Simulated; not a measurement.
# Stationary points along a deformation path in VRu

The calculation used DFT PBEsol, scalar-relativistic, plane waves, PAW. The runs took a 420 eV cutoff, a Γ-centred 18×18×18 mesh and Gaussian smearing (0.15 eV). Collinear spins, started from moments 0.2, 0.0 μB in atom order; the magnetic state may not be the lowest. Energies are free energies at this smearing, counted from the undisturbed cell; pressure is positive in compression.

Reference structure (as given, not relaxed at this level; it stands at -7.2 GPa, and it needn't be the usual structure):

```
CELL_PARAMETERS angstrom
3.00000 0.00000 0.00000
0.00000 3.00000 0.00000
0.00000 0.00000 3.00000
ATOMIC_POSITIONS crystal
V 0.50000 0.50000 0.50000
Ru 0.00000 0.00000 0.00000
```

At fixed volume and fractional coordinates, lengths along (0.000, 0.000, 1.000) are scaled against those across it; ρ is that ratio over its starting value. V = 13.500 Å³/atom. Δσ is the stress along the axis less the mean stress across it (compression positive).

```
    ρ  ΔE (meV/atom)  Δσ (GPa) space group
0.707          576.3     48.58       P4/mmm
0.780          296.1     49.23       P4/mmm
0.850          105.4     28.28       P4/mmm
0.920           22.6     10.22       P4/mmm
1.000            0.0      0.00        Pm-3m
1.100           15.8     -4.68       P4/mmm
1.200           54.4    -11.28       P4/mmm
1.300          103.4     -9.30       P4/mmm
1.414          148.7    -11.26       P4/mmm
```

Problem. How does the stress give the slope of the energy, and where is the energy stationary?

Solution. Along the path d ln(length) is 2/3 d ln ρ on the axis and −1/3 d ln ρ across it, so dE/d ln ρ = −(2/3) V Δσ: the energy falls with ρ where Δσ is positive. Δσ vanishes or changes sign at ρ = 1.000 (Pm-3m), a minimum at 0.0 meV/atom. Pairs of stationary points between two samples would go unseen, and could change a minimum read from distant neighbours into a maximum. At ρ = 1.000 the cell is cubic, where symmetry alone makes the stress isotropic and the slope zero.

In a metal these slopes depend on the k mesh and the smearing.

The moment changes along the path, so the curve joins different magnetic states.

Time and hardware: 9 of the runs behind this (PBEsol single point; inputs of 2 atoms) needed 41 s to 2.4 min of wall time each (median 2.2 min), on one thread of Arm Neoverse V1. Launch command: `dft run input.yaml --threads 1 --pin off --max-ram 2560MiB --backend cpu --events-out ev --progress --plain --runs-dir out`. The hosts were shared, so the times are rough. The program was a development build.
